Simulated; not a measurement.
# GaCl3: a short molecular-dynamics run

What does GaCl3 do over 40 steps of 3 fs at constant energy, with velocities drawn for 1200 K? The cell is a database structure of 8 atoms, taken as it stands, without a relaxation.

Program: an electronic-structure code. Level of theory: DFT PBE, plane waves, PAW, scalar-relativistic, no spin polarisation. These are calculated values, not measurements.

### 1 The starting structure

The cell holds 8 atoms (Cl6Ga2): a = 6.819 Å, b = 6.851 Å, c = 6.892 Å, α = 118.63°, β = 60.35°, γ = 119.84°.

Coordinates:

```
CELL_PARAMETERS angstrom
0.00000 6.81910 0.00000
5.94271 -3.40955 0.00000
-1.85128 3.40955 -5.69592
ATOMIC_POSITIONS crystal
Cl 0.73690 0.00000 0.00000
Cl 0.26310 0.00000 0.00000
Cl 0.30765 0.17440 0.55910
Cl 0.69235 0.82560 0.44090
Cl 0.17873 0.55276 0.19530
Cl 0.82127 0.44724 0.80470
Ga 0.34131 0.91264 0.23002
Ga 0.65869 0.08736 0.76998
```

### 2 Molecular dynamics

Contents of input.yaml:

```yaml
crystal:
  lattice:
    - [2.9e-07, 6.819099, 2.1e-07]
    - [5.94271286, -3.40954975, -1.0e-07]
    - [-1.85128286, 3.40954975, -5.6959219]
  atoms:
    - { symbol: Cl, position: [0.7369, 0.0, 0.0] }
    - { symbol: Cl, position: [0.2631, 0.0, 0.0] }
    - { symbol: Cl, position: [0.30765, 0.1744, 0.5591] }
    - { symbol: Cl, position: [0.69235, 0.8256, 0.4409] }
    - { symbol: Cl, position: [0.17873, 0.55276, 0.1953] }
    - { symbol: Cl, position: [0.82127, 0.44724, 0.8047] }
    - { symbol: Ga, position: [0.34131, 0.91264, 0.23002] }
    - { symbol: Ga, position: [0.65869, 0.08736, 0.76998] }
kpoints:
  mp_grid: { grid: [3, 3, 3] }
magnetization:
  spin_polarized: false
scf:
  occupations: { method: gaussian, width: 0.1 }
  mixing: { preconditioner: kerker }
hamiltonian:
  pseudopotentials: { kind: paw }
  xc: pbe
basis:
  ecutwfc: 420
  xc_grid: 4
md:
  timestep: 3.0
  n_steps: 40
  ensemble: nve
  temperature: 1200.0
  initial_velocities: maxwell_boltzmann
  seed: 292952
```

Started as:

```
dft run input.yaml --threads 2 --pin off --max-ram 2560MiB --backend cpu --events-out ev --progress --plain --runs-dir out
```

The log of the run, shortened:

```text
Warning: md: disabling space-group detection — thermal motion breaks the input geometry's symmetry, so no spatial operation reduces the k-mesh or symmetrises the density; time reversal is kept, so that k and −k are solved as one point where they differ and the mesh holds both, and exact [...]
Warning: RAYON_NUM_THREADS=2 ignored (pool sized by the plan → 2); use --threads N
[...]
Pseudopotentials: kind: paw
Pseudopotential: Cl, paw, valence charge 7, recommended cutoff 420 eV (normal), Cl.paw
Pseudopotential: Ga, paw, valence charge 13, recommended cutoff 420 eV (normal), Ga.paw
Functional definition: PBE
[...]
Crystal: 8 atoms, lattice volume = 230.821 Å³
Basis set: ecut = 420 eV, 4547 PW (Γ), exchange–correlation on 192×192×192 points (64 copies of the dense FFT grid, shifted against one another)
Bands: 42, of which v1, the nominal top of the filled ones, is band 34 counted from 1 (33 counted from 0)
Symmetry: 1 space group operations
k-points: 14 of 27 (time reversal used)
[...]
SCF iter   1: F=—  HF=-14051.682682 eV  |F-HF|=—  |Δ(HF+E_count)|=         —  Δρ=6.51e-4  dr2=6.35e-4  ethr=1.77e-3  ⟨swp⟩=8.1  Hψ=2620  notcnv=0
[...]
md step     0: t =     0.00 fs  T =  1200.0 K  F+E_penalty+E_count = -14051.68318835 eV  E_kin = 1.085784 eV  conserved = -14050.59740436 eV  (9 SCF iters)
[...]
md step     1: t =     3.00 fs  T =  1224.4 K  F+E_penalty+E_count = -14051.70556329 eV  E_kin = 1.107899 eV  conserved = -14050.59766447 eV  (10 SCF iters)
[...]
SCF iter   4: F=—  HF=-14051.693634 eV  |F-HF|=—  |Δ(HF+E_count)|=   2.74e-5  Δρ=1.64e-4  dr2=1.21e-4  ethr=5.12e-7  ⟨swp⟩=3.0  Hψ=1250  notcnv=0
```

### 3 More of the same log

The log, continued, shortened:

```text
SCF iter   5: F=—  HF=-14051.693570 eV  |F-HF|=—  |Δ(HF+E_count)|=   6.40e-5  Δρ=7.24e-5  dr2=3.90e-5  ethr=1.78e-7  ⟨swp⟩=2.1  Hψ=816  notcnv=0
[...]
md step     2: t =     6.00 fs  T =  1211.2 K  F+E_penalty+E_count = -14051.69346372 eV  E_kin = 1.095957 eV  conserved = -14050.59750669 eV  (11 SCF iters)
[...]
md step    11: t =    33.00 fs  T =   589.2 K  F+E_penalty+E_count = -14051.12765994 eV  E_kin = 0.533154 eV  conserved = -14050.59450628 eV  (5 SCF iters)
[...]
md step    20: t =    60.00 fs  T =   508.4 K  F+E_penalty+E_count = -14051.05572617 eV  E_kin = 0.459995 eV  conserved = -14050.59573155 eV  (10 SCF iters)
[...]
md step    29: t =    87.00 fs  T =   476.4 K  F+E_penalty+E_count = -14051.02753336 eV  E_kin = 0.431050 eV  conserved = -14050.59648305 eV  (5 SCF iters)
[...]
md step    40: t =   120.00 fs  T =   542.2 K  F+E_penalty+E_count = -14051.08610139 eV  E_kin = 0.490580 eV  conserved = -14050.59552180 eV  (9 SCF iters)
SCF converged after 9 iterations
Free energy (F): -14051.086101 eV
[...]
E sigma→0 (E₀):  -14051.086101 eV
Fermi energy:    2.175295 eV
[...]
--- Forces (eV/Å), atoms counted from 1 ---
  atom   1  Cl     0.52111046     0.25251611     0.71577763
  atom   2  Cl    -0.59801886    -0.43910979    -0.75453442
  atom   3  Cl     0.22321331    -0.27133653     1.57194034
  atom   4  Cl     0.13272678     0.05658639    -0.69973019
  atom   5  Cl     0.99483719    -0.20358088    -0.02546971
  atom   6  Cl    -0.54625056    -0.01767861    -0.05871833
  atom   7  Ga    -0.81400109    -0.07554271    -0.90355015
  atom   8  Ga     0.08638644     0.69816197     0.15427347
[...]
--- MD trajectory: 40 steps, t = 0.0 → 120.0 fs ---
  final state: T = 542.2 K   F+E_penalty+E_count = -14051.08610139 eV   E_kin = 0.490580 eV
  conserved energy: peak-to-peak 3.541e-3 eV (4.427e-4 eV/atom) over 120.0 fs
```

Run time: 7.3 min. Hardware: 2 threads of Arm Neoverse N1, shared host; peak memory 0.82 GiB.

### 4 Frames and traces

The trajectory, every 3 steps (energies from step 0); msd is the mean square displacement from the start, the centre of mass held:

| time (fs) | T (K) | potential energy change (meV/atom) | total energy change (meV/atom) | msd Cl (Å²) | msd Ga (Å²) |
| --- | --- | --- | --- | --- | --- |
| 0.0 | 1200 | 0.0 | 0.00 | 0.000 | 0.000 |
| 9.0 | 1163 | 4.3 | 0.05 | 0.008 | 0.001 |
| 18.0 | 894 | 34.9 | 0.29 | 0.028 | 0.003 |
| 27.0 | 659 | 61.6 | 0.39 | 0.054 | 0.005 |
| 36.0 | 579 | 70.6 | 0.34 | 0.079 | 0.009 |
| 45.0 | 596 | 68.6 | 0.23 | 0.098 | 0.017 |
| 54.0 | 579 | 70.3 | 0.15 | 0.111 | 0.029 |
| 63.0 | 463 | 83.6 | 0.27 | 0.119 | 0.043 |
| 72.0 | 379 | 93.2 | 0.37 | 0.126 | 0.053 |
| 81.0 | 435 | 86.8 | 0.22 | 0.133 | 0.055 |
| 90.0 | 475 | 82.1 | 0.11 | 0.142 | 0.050 |
| 99.0 | 388 | 92.1 | 0.28 | 0.150 | 0.042 |
| 108.0 | 345 | 97.1 | 0.41 | 0.151 | 0.035 |
| 117.0 | 478 | 82.0 | 0.29 | 0.144 | 0.030 |
| 120.0 | 542 | 74.6 | 0.24 | 0.139 | 0.029 |

time (fs), T (K) and a bar:
```
      0.0       1200 ##############################
      6.0       1211 ##############################
      9.0       1163 ############################
     15.0        993 ######################
     21.0        801 ################
     27.0        659 ###########
     30.0        615 #########
     36.0        579 ########
     42.0        587 ########
     48.0        601 #########
     51.0        596 #########
     57.0        549 #######
     63.0        463 ####
     69.0        392 ##
     72.0        379 #
     78.0        406 ##
     84.0        461 ####
     90.0        475 #####
     93.0        457 ####
     99.0        388 ##
    105.0        341 
    111.0        372 #
    114.0        418 ###
    120.0        542 #######
```

Pair distribution over the second half of the run:

| r (Å) | g Cl–Ga |
| --- | --- |
| 0.68 | 0.00 |
| 0.84 | 0.00 |
| 1.00 | 0.00 |
| 1.16 | 0.00 |
| 1.32 | 0.00 |
| 1.48 | 0.00 |
| 1.64 | 0.00 |
| 1.80 | 0.00 |
| 1.96 | 1.04 |
| 2.12 | 7.35 |
| 2.28 | 4.30 |
| 2.44 | 1.43 |
| 2.60 | 1.00 |

First peaks of g(r) (not always the tallest), and, where a minimum follows, the mean number of second-named atoms round a first-named one up to the next minimum:

| pair | peak (Å) | height | minimum (Å) | neighbours |
| --- | --- | --- | --- | --- |
| Cl–Ga | 2.12 | 7.3 | - | - |

### 5 Snapshots as a file

Positions (Å) and forces (eV/Å):

```xyz
8
Lattice="0.000 6.819 0.000 5.943 -3.410 0.000 -1.851 3.410 -5.696" Properties=species:S:1:pos:R:3:forces:R:3 pbc="T T T" time_fs=15.0 T=993 dE=0.1893
Cl    0.080    4.953    0.021   -0.414    1.300   -0.458
Cl    0.062    1.745   -0.096    0.045    0.158    0.400
Cl   -0.123    3.336   -3.342   -0.107    0.234    0.742
Cl    4.123    3.507   -2.391   -0.072   -0.243   -0.221
Cl    2.810   -0.027   -1.154    1.111    0.116    0.001
Cl    1.232    6.872   -4.566   -0.514   -0.119    0.107
Ga    5.016    0.023   -1.285   -1.089   -0.600   -1.079
Ga   -0.925    6.832   -4.341    1.039   -0.846    0.507
8
Lattice="0.000 6.819 0.000 5.943 -3.410 0.000 -1.851 3.410 -5.696" Properties=species:S:1:pos:R:3:forces:R:3 pbc="T T T" time_fs=30.0 T=615 dE=0.5324
Cl    0.137    4.954    0.015   -0.611    0.714   -0.563
Cl    0.125    1.705   -0.168   -0.063    0.833    0.599
Cl   -0.250    3.277   -3.458   -0.078    0.450    1.363
Cl    4.150    3.589   -2.283    0.066   -0.485   -0.874
Cl    2.758   -0.048   -1.194    1.547    0.177    0.063
Cl    1.269    6.917   -4.542   -0.861   -0.225    0.181
Ga    5.004    0.030   -1.291   -1.019   -0.769   -1.228
Ga   -0.915    6.822   -4.283    1.020   -0.694    0.459
8
Lattice="0.000 6.819 0.000 5.943 -3.410 0.000 -1.851 3.410 -5.696" Properties=species:S:1:pos:R:3:forces:R:3 pbc="T T T" time_fs=45.0 T=596 dE=0.5485
Cl    0.156    4.995   -0.023   -0.647   -0.426   -0.368
Cl    0.185    1.714   -0.205   -0.156    1.041    0.677
Cl   -0.382    3.245   -3.495    0.201    0.560    1.182
Cl    4.180    3.641   -2.226   -0.005   -0.635   -0.975
Cl    2.794   -0.058   -1.231    0.772    0.162    0.200
Cl    1.258    6.950   -4.508   -0.380   -0.256    0.154
Ga    4.962    0.013   -1.333    0.019   -0.405   -0.572
Ga   -0.875    6.791   -4.213    0.196   -0.041   -0.296
8
Lattice="0.000 6.819 0.000 5.943 -3.410 0.000 -1.851 3.410 -5.696" Properties=species:S:1:pos:R:3:forces:R:3 pbc="T T T" time_fs=60.0 T=508 dE=0.6275
Cl    0.137    5.015   -0.084   -0.529   -0.793   -0.166
Cl    0.235    1.783   -0.200   -0.167    0.644    0.641
Cl   -0.500    3.246   -3.464    0.662    0.485   -0.030
Cl    4.209    3.656   -2.226   -0.230   -0.606   -0.547
Cl    2.872   -0.059   -1.254   -1.179    0.088    0.477
Cl    1.226    6.967   -4.465    0.616   -0.160    0.012
Ga    4.923   -0.016   -1.392    1.628    0.115    0.609
Ga   -0.829    6.758   -4.151   -0.800    0.227   -0.997
8
Lattice="0.000 6.819 0.000 5.943 -3.410 0.000 -1.851 3.410 -5.696" Properties=species:S:1:pos:R:3:forces:R:3 pbc="T T T" time_fs=75.0 T=385 dE=0.7399
Cl    0.086    4.990   -0.155   -0.265   -0.348    0.078
Cl    0.276    1.889   -0.157   -0.143   -0.277    0.424
Cl   -0.578    3.277   -3.438    1.021    0.286   -1.536
Cl    4.224    3.635   -2.257   -0.528   -0.387    0.142
Cl    2.886   -0.054   -1.249   -1.454    0.002    0.600
Cl    1.228    6.974   -4.421    0.910   -0.055   -0.068
Ga    4.928   -0.041   -1.431    1.268    0.473    1.845
Ga   -0.806    6.732   -4.120   -0.809    0.305   -1.484
8
Lattice="0.000 6.819 0.000 5.943 -3.410 0.000 -1.851 3.410 -5.696" Properties=species:S:1:pos:R:3:forces:R:3 pbc="T T T" time_fs=90.0 T=475 dE=0.6566
Cl    0.020    4.946   -0.220    0.135    0.601    0.456
Cl    0.307    1.977   -0.090   -0.228   -1.444   -0.145
Cl   -0.597    3.325   -3.492    0.700    0.125   -0.583
Cl    4.208    3.590   -2.283   -0.528   -0.155    0.286
Cl    2.821   -0.050   -1.210    0.301   -0.110    0.329
Cl    1.280    6.978   -4.380    0.082   -0.062   -0.009
Ga    4.970   -0.053   -1.419   -0.693    0.356    0.709
Ga   -0.805    6.715   -4.133    0.232    0.688   -1.042
8
Lattice="0.000 6.819 0.000 5.943 -3.410 0.000 -1.851 3.410 -5.696" Properties=species:S:1:pos:R:3:forces:R:3 pbc="T T T" time_fs=105.0 T=341 dE=0.7808
Cl   -0.038    4.938   -0.257    0.550    1.167    0.859
Cl    0.323    1.981   -0.033   -0.512   -1.783   -0.832
Cl   -0.574    3.380   -3.578    0.348   -0.085    1.012
Cl    4.161    3.535   -2.296   -0.164   -0.028   -0.273
Cl    2.770   -0.051   -1.150    1.193   -0.186    0.086
Cl    1.338    6.977   -4.340   -0.580   -0.064   -0.002
Ga    4.992   -0.056   -1.387   -1.576   -0.126   -0.964
Ga   -0.798    6.721   -4.176    0.741    1.105    0.115
8
Lattice="0.000 6.819 0.000 5.943 -3.410 0.000 -1.851 3.410 -5.696" Properties=species:S:1:pos:R:3:forces:R:3 pbc="T T T" time_fs=120.0 T=542 dE=0.5971
Cl   -0.065    4.993   -0.245    0.521    0.253    0.716
Cl    0.309    1.884   -0.022   -0.598   -0.439   -0.755
Cl   -0.527    3.431   -3.609    0.223   -0.271    1.572
Cl    4.104    3.478   -2.324    0.133    0.057   -0.700
Cl    2.787   -0.064   -1.084    0.995   -0.204   -0.025
Cl    1.364    6.973   -4.301   -0.546   -0.018   -0.059
Ga    4.970   -0.060   -1.380   -0.814   -0.076   -0.904
Ga   -0.772    6.758   -4.219    0.086    0.698    0.154
```

### 6 What came out

| quantity | value |
| --- | --- |
| length | 40 steps of 3 fs |
| temperature, first and last step | 1200 and 542 K |
| temperature, second half | mean 425 K, from 341 to 542 K |
| potential energy, second half | +88 meV/atom from the start |
| largest change of the total energy | 0.41 meV/atom |
| mean square displacement, second half | Cl 0.138, Ga 0.044 Å² |

In words: The temperature starts at 1200 K and averages 425 K in the second half, where it ranges from 341 to 542 K. The total energy strays from its start by at most 0.41 meV/atom, 0.6 % of the mean kinetic energy, so a step of 3 fs is short enough over this time. The farthest move is 0.70 Å against a mean nearest distance of 2.1 Å: a large displacement, and the run is too short to tell whether atoms leave their places. Settings off the usual here: basis.xc_grid, scf.mixing.preconditioner. A run of 120 fs with 8 atoms shows the motion but fixes no equilibrium value.
